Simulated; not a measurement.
## Bands of NbN

```xyz
2
Lattice="2.9400 0.0000 0.0000 -1.4700 2.5461 0.0000 0.0000 0.0000 2.7900" Properties=species:S:1:pos:R:3 pbc="T T T"
Nb    0.0000    0.0000    1.3950
N     1.4700    0.8487    0.0000
```

Atom numbers follow the list: Nb1, N2.

The cell comes from COD entry 1539262, which wasn't checked; take it as a given geometry.

Computed with DFT, PBE, all-electron LAPW, scalar-relativistic.

Settings: a Γ-centred 16×16×15 k mesh, Fermi–Dirac smearing of 0.05 eV, basis error target 0.25 meV/atom, no spin polarisation.

Points in fractions of the reciprocal vectors of this cell: Γ (0, 0, 0), M (0.5, 0, 0), K (0.333, 0.333, 0), A (0, 0, 0.5), L (0.5, 0, 0.5), H (0.333, 0.333, 0.5). The path joins them by straight lines in the order Γ–M–K–Γ–A–L–H–A–L; legs that retrace an earlier one aren't tabulated. Energies are in eV from the Fermi level.

Metal or insulator at this level of theory?

No gap opens: metallic or semimetallic.

Tabulate bands 16 to 21, counted from the lowest band of the run, along the path.


```csv
k (1/Å),point,band 16,band 17,band 18,band 19,band 20,band 21
0.00,Γ,-4.68,-4.68,-4.07,-2.32,3.37,3.37
0.31,,-5.38,-4.42,-3.69,-2.81,3.05,3.24
0.62,,-6.50,-3.80,-3.74,-3.12,2.28,2.96
0.93,,-7.25,-4.48,-3.22,-3.18,2.69,2.70
1.23,M,-7.48,-4.75,-3.43,-3.00,2.59,3.37
1.41,,-7.40,-4.74,-3.86,-2.52,2.23,3.10
1.59,,-7.18,-4.74,-4.46,-1.73,1.63,2.34
1.77,,-6.88,-5.02,-4.74,-0.76,1.19,1.45
1.95,K,-6.72,-5.29,-4.75,-0.10,0.94,1.04
2.30,,-7.01,-4.61,-4.55,-1.41,1.15,1.53
2.66,,-6.68,-3.98,-3.90,-2.75,1.73,2.48
3.01,,-5.54,-4.35,-3.59,-2.94,2.88,3.17
3.37,Γ,-4.68,-4.68,-4.07,-2.32,3.37,3.37
3.65,,-4.65,-4.55,-4.55,-1.80,1.86,1.86
3.93,,-6.08,-4.24,-4.24,-0.20,0.46,0.46
4.22,,-7.52,-3.97,-3.97,-0.23,-0.23,1.77
4.50,A,-8.16,-3.90,-3.90,-0.33,-0.33,2.68
4.81,,-7.80,-4.27,-4.14,-0.95,0.16,2.67
5.11,,-7.13,-4.99,-4.79,-1.32,1.51,2.90
5.42,,-6.90,-5.56,-5.47,-0.49,3.29,3.65
5.73,L,-6.92,-5.77,-5.74,0.24,4.09,4.29
5.91,,-6.81,-6.71,-4.77,0.10,4.01,4.53
6.09,,-7.50,-6.55,-3.94,-0.16,3.88,4.81
6.27,,-8.01,-6.31,-3.42,-0.26,3.82,4.64
6.44,H,-8.19,-6.22,-3.26,-0.24,3.83,4.52
6.80,,-7.56,-6.43,-3.62,-0.73,3.55,4.74
7.16,,-6.88,-6.05,-4.07,-1.46,2.30,2.89
7.51,,-7.69,-4.50,-4.08,-1.09,0.34,2.63
7.87,A,-8.16,-3.90,-3.90,-0.33,-0.33,2.68
```

Cost: the run behind this (2 atoms in its input) took 85 s (wall time) on one thread (processor not recorded). The program was a development build.
